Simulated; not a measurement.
Runs of the program on MnI2. The structure is trigonal, space group P-3m1 (No. 164). Conventional cell: a = 4.160 Å, b = 4.160 Å, c = 6.820 Å, α = 90.00°, β = 90.00°, γ = 120.00°. I (site symmetry 3m) is surrounded by 3 Mn at 2.95 Å. Mn (site symmetry -3m) has 6 I at 2.95 Å as nearest neighbours.

| screening (1/Å) | gap on the mesh (eV) | pressure (GPa) | moment (μB) | largest force (eV/Å) |
| --- | --- | --- | --- | --- |
| 0.15 | 3.38 | -0.2 | 5.00 | 0.37 |
| 0.1 | 3.56 | -0.2 | 5.00 | 0.37 |
| 0.3 | (b) | -0.1 | 5.00 | 0.35 |
| 0.2 | (a) | -0.2 | 5.00 | 0.36 |

Alike in all rows: task single point; level HSE06 form with a typed share of exact exchange; potentials or basis built-in PAW; spin collinear, ferromagnetic start; cell as given; k mesh 4 × 4 × 2; cutoff (eV) 420; smearing fermi-dirac 0.05 eV; the mesh is coarse, so values aren't converged.

Problem. Fill in the values left out.

Solution. (a) 3.23; (b) 2.98.

Caveats: all runs use coarse meshes; the magnetic or orbital state may not be the lowest; spin-orbit coupling is left out, which moves the levels of the heavy elements; the cell's inner coordinates are idealised or old, which leaves forces on the atoms; the PAW data sets come from PBE, with cores solved anew for the run's functional, which leaves a small shift of forces and pressure; the thresholds are loose for stress.

A k mesh can miss the band edges, and the runs leave out spin-orbit coupling on I.

Timing: 4 timed runs behind this (inputs of 3 atoms) took 53 to 62 s of wall time each, on 2 threads of Intel Xeon Platinum 8259CL (Skylake/Cascade Lake). Launch command: `dft run input.yaml --threads 2 --pin off --max-ram 5632MiB --backend cpu --events-out ev --progress --plain --runs-dir out`. The hosts were shared with other jobs. The program was a development build.
